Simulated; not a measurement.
# Si: a jump of Li, part 2 of 3

Aim: the barrier when interstitial Li hops to an equivalent place in Si, in a supercell of 32 host sites with charge +1. The ends are relaxed and joined by a climbing-image nudged elastic band.

DFT PBEsol, scalar-relativistic, plane waves, PAW. The steps go on from the part before.

## (4) Second relaxation, mesh chosen anew

input.yaml reads:

```yaml
crystal:
  lattice:
    - [0.0, 2.7169171022, 2.7169171022]
    - [2.7169171022, 0.0, 2.7169171022]
    - [2.7169171022, 2.7169171022, 0.0]
  atoms:
    - { symbol: Si, position: [0.75, 0.75, 0.75] }
    - { symbol: Si, position: [0.5, 0.5, 0.5] }
basis:
  ecutwfc: 420
kpoints:
  mp_grid: { grid: [12, 12, 12] }
hamiltonian:
  xc: pbesol
scf:
  occupations: { method: gaussian, width: 0.02 }
output:
  forces: true
  stress: true
  eigenvalues: true
  write_density: true
  write_potential: true
  elf: true
  volumetric_format: npy
relax:
  adjacent_minimum: "off"
  f_tol: 0.005
  max_steps: 80
  cell: { stress_tol: 0.05 }
```

Command:

```
> dft run input.yaml --threads 8 --pin off --max-ram 20480MiB --backend cpu --events-out ev --progress --plain --runs-dir out
```

What it wrote, shortened:

```text
Warning: RAYON_NUM_THREADS=8 ignored (pool sized by the plan → 8); use --threads N
[...]
Pseudopotentials: kind: paw
Pseudopotential: Si, paw, valence charge 4, recommended cutoff 420 eV (normal), Si.paw
Functional definition: PBEsol
[...]
Crystal: 2 atoms, lattice volume = 40.111 Å³
Basis set: ecut = 420 eV, 749 PW (Γ), exchange–correlation on 54×54×54 points (8 copies of the dense FFT grid, shifted against one another)
[...]
--- Relaxed structure (1 steps of the walk, 1 accepted, 1 SCFs on fresh bases) ---
  F+E_penalty+E_count = -1242.98496677 eV   max|allowed force component| = 1.388e-17 eV/Å   (the final SCF, on the basis selected at the relaxed cell)
  cell:  # Å, volume = 40.1106 Å³
    - [0.0, 2.7169171022, 2.7169171022]
    - [2.7169171022, 0.0, 2.7169171022]
    - [2.7169171022, 2.7169171022, 0.0]
  atoms:
    - { symbol: Si, position: [0.75, 0.75, 0.75] }
    - { symbol: Si, position: [0.5, 0.5, 0.5] }
```

Wall time 1 s (8 threads of Intel Xeon Platinum 8375C at 2.90GHz (Ice Lake), shared host); peak memory 0.39 GiB.

The steps of the relaxation:

| step | E - E(step 1) (eV/cell) | largest force component (eV/Å) | pressure (GPa) | volume (Å³) |
| --- | --- | --- | --- | --- |
| 1 | 0.0000 | 0.0000 | -0.01 | 40.11 |
| 2 | 0.0000 | 0.0000 | -0.01 | 40.11 |

Step 1 is the start. Step 2 repeats the geometry before it on a plane-wave basis chosen anew for that cell, so its energy need not be comparable with the rows above.

Lengths and angles in the start's conventional setting:

|  | before | after | change |
| --- | --- | --- | --- |
| a (Å) | 5.434 | 5.434 | 0.0 % |
| b (Å) | 5.434 | 5.434 | 0.0 % |
| c (Å) | 5.434 | 5.434 | 0.0 % |
| volume (Å³/atom) | 20.06 | 20.06 | 0.0 % |
| shortest distance (Å) | 2.353 | 2.353 | 0.0 % |
| space group (0.01 Å) | Fd-3m | Fd-3m | same |

Forces and stress were held to the start's 48 operations: a distortion of lower symmetry was not tested.

Axes a, b and c in the maps are those of this run's conventional cell (a, b, c = 5.434, 5.434, 5.434 Å).

Density in a lattice plane of the grid's cell (edges 5.43 and 5.43 Å, at 0.000 of the third edge), which holds Si.

Ten even steps from ' ' (0.02 e/Å³) to '@' (0.39 e/Å³):
```
        ..::--**%%@@##==::==##@@%%**--::..      
        ..::--**%%@@@@%%##%%@@@@%%**--::..      
    ....::::--++##%%@@@@@@@@@@%%##++--::::....  
::::::::::----==++**************++==----::::::::
------------------------------------------------
********++==----::::::::::::::::::----==++******
@@@@@@%%##++--::::....      ....::::--++##%%@@@@
##%%@@@@%%**--::..              ..::--**%%@@@@%%
::==##@@%%**--::..              ..::--**%%@@##==
  ::++%%%%**--::..              ..::--**%%%%++::
::==##@@%%**--::..              ..::--**%%@@##==
##%%@@@@%%**--::..              ..::--**%%@@@@%%
@@@@@@%%##++--::::....      ....::::--++##%%@@@@
********++==----::::::::::::::::::----==++******
------------------------------------------------
::::::::::----==++**************++==----::::::::
    ....::::--++##%%@@@@@@@@@@%%##++--::::....  
        ..::--**%%@@@@%%##%%@@@@%%**--::..      
        ..::--**%%@@##==::==##@@%%**--::..      
        ..::--**%%%%++::  ::++%%%%**--::..      
```
Columns run along the first of these edges and rows up along the second, over one cell in 24 and 20 even steps from the bottom left corner. Atoms in the plane (fractional): Si at (0.00, 0.50), Si at (0.50, 0.00).

ELF in the same plane.

Values, 12 rows by 12 columns:
```
0.03 0.06 0.19 0.53 0.74 0.55 0.30 0.55 0.74 0.53 0.19 0.06
0.15 0.19 0.30 0.53 0.75 0.74 0.64 0.74 0.75 0.53 0.30 0.19
0.48 0.53 0.53 0.48 0.53 0.53 0.48 0.53 0.53 0.48 0.53 0.53
0.64 0.74 0.75 0.53 0.30 0.19 0.15 0.19 0.30 0.53 0.75 0.74
0.30 0.55 0.74 0.53 0.19 0.06 0.03 0.06 0.19 0.53 0.74 0.55
0.54 0.30 0.64 0.48 0.15 0.03 0.02 0.03 0.15 0.48 0.64 0.30
0.30 0.55 0.74 0.53 0.19 0.06 0.03 0.06 0.19 0.53 0.74 0.55
0.64 0.74 0.75 0.53 0.30 0.19 0.15 0.19 0.30 0.53 0.75 0.74
0.48 0.53 0.53 0.48 0.53 0.53 0.48 0.53 0.53 0.48 0.53 0.53
0.15 0.19 0.30 0.53 0.75 0.74 0.64 0.74 0.75 0.53 0.30 0.19
0.03 0.06 0.19 0.53 0.74 0.55 0.30 0.55 0.74 0.53 0.19 0.06
0.02 0.03 0.15 0.48 0.64 0.30 0.54 0.30 0.64 0.48 0.15 0.03
```
Columns run along the first of these edges and rows up along the second, over one cell in 12 and 12 even steps from the bottom left corner. Atoms in the plane (fractional): Si at (0.00, 0.50), Si at (0.50, 0.00).

Both are smooth fields of the valence electrons: close to the nuclei they are not physical.

The highest ELF values outside the cores: 0.95 on the Si–Si line, 1.0 Å from Si.

## (5) Changed: ecutwfc 600 eV, occupations.method cold, occupations.width 0.15

Changes to input.yaml since step 4:

```diff
@@ -9,3 +9,3 @@
 basis:
-  ecutwfc: 420
+  ecutwfc: "600 eV"
 kpoints:
@@ -15,11 +15,7 @@
 scf:
-  occupations: { method: gaussian, width: 0.02 }
+  occupations: { method: cold, width: 0.15 }
 output:
   forces: true
+  eigenvalues: true
   stress: true
-  eigenvalues: true
-  write_density: true
-  write_potential: true
-  elf: true
-  volumetric_format: npy
 relax:
```

Command:

```
> dft run input.yaml --threads 8 --pin off --max-ram 20480MiB --backend cpu --events-out ev --progress --plain --runs-dir out
```

What it wrote, shortened:

```text
Warning: RAYON_NUM_THREADS=8 ignored (pool sized by the plan → 8); use --threads N
[...]
[... 3 set-up lines as earlier in the session ...]
[...]
Crystal: 2 atoms, lattice volume = 40.111 Å³
Basis set: ecut = 600 eV, 1363 PW (Γ), exchange–correlation on 64×64×64 points (8 copies of the dense FFT grid, shifted against one another)
[...]
--- Relaxed structure (1 steps of the walk, 1 accepted, 1 SCFs on fresh bases) ---
  F+E_penalty+E_count = -1242.98562728 eV   max|allowed force component| = 1.388e-17 eV/Å   (the final SCF, on the basis selected at the relaxed cell)
  beside F it holds: electron-count term
  cell:  # Å, volume = 40.1106 Å³
    - [0.0, 2.7169171022, 2.7169171022]
    - [2.7169171022, 0.0, 2.7169171022]
    - [2.7169171022, 2.7169171022, 0.0]
  atoms:
    - { symbol: Si, position: [0.75, 0.75, 0.75] }
    - { symbol: Si, position: [0.5, 0.5, 0.5] }
```

It took 1.5 s on 8 threads of Intel Xeon Platinum 8375C at 2.90GHz (Ice Lake), shared host; peak memory 0.45 GiB.

| run | ending | energy change | pressure (GPa) | gap (eV) | force (eV/Å) | cycles | time |
| --- | --- | --- | --- | --- | --- | --- | --- |
| step 4 | converged | 0 | 0.0 | 0.46 | 0.00 | - | 1 s |
| variant | converged | -0.3 meV/atom (σ→0) | 0.0 | 0.46 | 0.00 | 15 | 1.5 s |

Changing the cutoff and smearing leaves the energy as it was (-0.3 meV/atom).

## (6) Relaxing the first end

The supercell's rows are 1 1 -3; -3 1 1; 1 1 1 in vectors of the relaxed cell. Atom 33 is the Li that will move.

input.yaml reads:

```yaml
crystal:
  lattice:
    - [-5.4338342044, -5.4338342044, 5.4338342044]
    - [5.4338342044, -5.4338342044, -5.4338342044]
    - [5.4338342044, 5.4338342044, 5.4338342044]
  atoms:
    - { symbol: Si, position: [0.25, 0.75, 0.75] }
    - { symbol: Si, position: [0.0, 0.75, 0.0] }
    - { symbol: Si, position: [0.5, 0.5, 0.75] }
    - { symbol: Si, position: [0.25, 0.5, 0.0] }
    - { symbol: Si, position: [0.0, 0.5, 0.25] }
    - { symbol: Si, position: [0.75, 0.75, 0.25] }
    - { symbol: Si, position: [0.5, 0.75, 0.5] }
    - { symbol: Si, position: [0.0, 0.0, 0.75] }
    - { symbol: Si, position: [0.75, 0.25, 0.75] }
    - { symbol: Si, position: [0.5, 0.25, 0.0] }
    - { symbol: Si, position: [0.25, 0.25, 0.25] }
    - { symbol: Si, position: [0.0, 0.25, 0.5] }
    - { symbol: Si, position: [0.75, 0.5, 0.5] }
    - { symbol: Si, position: [0.75, 0.0, 0.0] }
    - { symbol: Si, position: [0.5, 0.0, 0.25] }
    - { symbol: Si, position: [0.25, 0.0, 0.5] }
    - { symbol: Si, position: [0.25, 0.75, 0.5] }
    - { symbol: Si, position: [0.0, 0.75, 0.75] }
    - { symbol: Si, position: [0.5, 0.5, 0.5] }
    - { symbol: Si, position: [0.25, 0.5, 0.75] }
    - { symbol: Si, position: [0.0, 0.5, 0.0] }
    - { symbol: Si, position: [0.75, 0.75, 0.0] }
    - { symbol: Si, position: [0.5, 0.75, 0.25] }
    - { symbol: Si, position: [0.0, 0.0, 0.5] }
    - { symbol: Si, position: [0.75, 0.25, 0.5] }
    - { symbol: Si, position: [0.5, 0.25, 0.75] }
    - { symbol: Si, position: [0.25, 0.25, 0.0] }
    - { symbol: Si, position: [0.0, 0.25, 0.25] }
    - { symbol: Si, position: [0.75, 0.5, 0.25] }
    - { symbol: Si, position: [0.75, 0.0, 0.75] }
    - { symbol: Si, position: [0.5, 0.0, 0.0] }
    - { symbol: Si, position: [0.25, 0.0, 0.25] }
    - { symbol: Li, position: [0.0036714962, 0.0158743384, 0.0126860394] }
total_charge: 1
basis:
  ecutwfc: 420
  xc_grid: 2
kpoints:
  mp_grid: { grid: [2, 2, 2], shift: [0.5, 0.5, 0.5] }
hamiltonian:
  xc: pbesol
scf:
  occupations: { method: gaussian, width: 0.02 }
output:
  forces: true
  stress: false
  eigenvalues: true
  write_density: true
  write_potential: true
  elf: true
  volumetric_format: npy
relax:
  adjacent_minimum: "off"
  f_tol: 0.02
  max_steps: 60
```

Command:

```
> dft run input.yaml --threads 8 --pin off --max-ram 20480MiB --backend cpu --events-out ev --progress --plain --runs-dir out
```

What it wrote, shortened:

```text
Warning: RAYON_NUM_THREADS=8 ignored (pool sized by the plan → 8); use --threads N
[...]
[... 2 set-up lines as earlier in the session ...]
Pseudopotential: Li, paw, valence charge 3, recommended cutoff 420 eV (normal), Li.paw
[... 1 set-up line as earlier in the session ...]
[...]
Crystal: 33 atoms, lattice volume = 641.770 Å³
[...]
Fermi energy:    6.159487 eV
[...]
--- Forces (eV/Å), atoms counted from 1 ---
  atom   1  Si     0.00004283    -0.00003431    -0.00006348
  atom   2  Si    -0.00021760     0.00081005     0.00097911
  atom   3  Si     0.00022598    -0.00024796    -0.00004164
  atom   4  Si    -0.00000098    -0.00007435     0.00023375
  atom   5  Si     0.00006498    -0.00001433     0.00000460
  atom   6  Si     0.00009115     0.00001125    -0.00023093
  atom   7  Si     0.00013068     0.00004983     0.00034295
  atom   8  Si     0.00006328    -0.00086694    -0.00070747
[...]
```

## (7) The output, continued: Li interstitial, charge +1, atoms relaxed

Output, continued, shortened:

```text
  atom  28  Si     0.00025084    -0.00002595     0.00001312
  atom  29  Si     0.00001161     0.00004141    -0.00004896
  atom  30  Si     0.00013828    -0.00002910    -0.00021125
  atom  31  Si    -0.00073036    -0.00017618     0.00029293
  atom  32  Si     0.00015788    -0.00010104    -0.00002845
  atom  33  Li    -0.00198148     0.00060962    -0.00036762
[...]
--- Band table (eV) ---
[...]
    - { symbol: Si, position: [0.7501145204914774, 0.500478170865882, 0.250384955547012] }
    - { symbol: Si, position: [0.7490996036021347, 0.0004747528715966782, 0.7493716603757854] }
    - { symbol: Si, position: [0.49349334987289184, 0.0004944649988456173, 0.000392395742704027] }
    - { symbol: Si, position: [0.2511270425353279, 0.00047842851208269844, 0.2513972378721382] }
    - { symbol: Li, position: [0.0001397763767625172, 0.0005680671707295367, 0.00046061377145718624] }
```

It took 22 s on 8 threads of Intel Xeon Platinum 8375C at 2.90GHz (Ice Lake), shared host; peak memory 1.5 GiB.

The steps of the relaxation:

```
step  energy from step 1 (eV/cell)  largest force component (eV/Å)
   1                        0.0000                          0.8516
   2                       -0.2035                          0.3569
   3                       -0.2276                          0.0552
   4                       -0.2288                          0.0020
```

Step 1 is the start.

The atom that moved most is Li33, by 0.14 Å.

For the maps the cell is shifted so that the defect's site lies at its middle.

Density in a lattice plane of the grid's cell (edges 9.41 and 9.41 Å, at 0.500 of the third edge), which holds Si and Li.

Ten even steps from ' ' (0.02 e/Å³) to '@' (9.43 e/Å³):
```
                                                
                                                
                                                
                                                
                                                
                                                
                                                
                                                
                        ....                    
                      ::@@::                    
                      ....                      
                                                
                                                
                                                
                                                
                                                
                                                
                                                
                                                
                                                
```
Columns run along the first of these edges and rows up along the second, over one cell in 24 and 20 even steps from the bottom left corner. Atoms in the plane (fractional): Si at (0.50, 0.24), Si at (0.24, 0.50), Si at (0.00, 0.75), Si at (0.75, 0.00), Si at (0.50, 0.99), Si at (0.25, 0.25), Si at (0.99, 0.50), Si at (0.75, 0.75), Li at (0.50, 0.50).

ELF in the same plane.

Ten even steps from '0' (0.00) to '9' (0.96):
```
001100002553259973566310
234310002565466678997422
456520002344222479987665
235520000110001376537996
524410000000001442539993
566300000000002553269973
997322234310013675456679
986666456530001443212489
437995236520640110001476
549993525408980000001432
269963577304500100002553
456679997410134310003665
212489987666566520002343
001476437986235520000110
001442539993524410000000
002553269973467410001100
002565456678998411234310
001343222489997665456520
000010001367537996235520
000000001442539993524410
```
Columns run along the first of these edges and rows up along the second, over one cell in 24 and 20 even steps from the bottom left corner. Atoms in the plane (fractional): Si at (0.50, 0.24), Si at (0.24, 0.50), Si at (0.00, 0.75), Si at (0.75, 0.00), Si at (0.50, 0.99), Si at (0.25, 0.25), Si at (0.99, 0.50), Si at (0.75, 0.75), Li at (0.50, 0.50).

Both are smooth fields of the valence electrons: close to the nuclei they are not physical.

The highest ELF values outside the cores: 0.96 on the Si–Si line, 1.2 Å from Si.

[end of part 2 of 3]
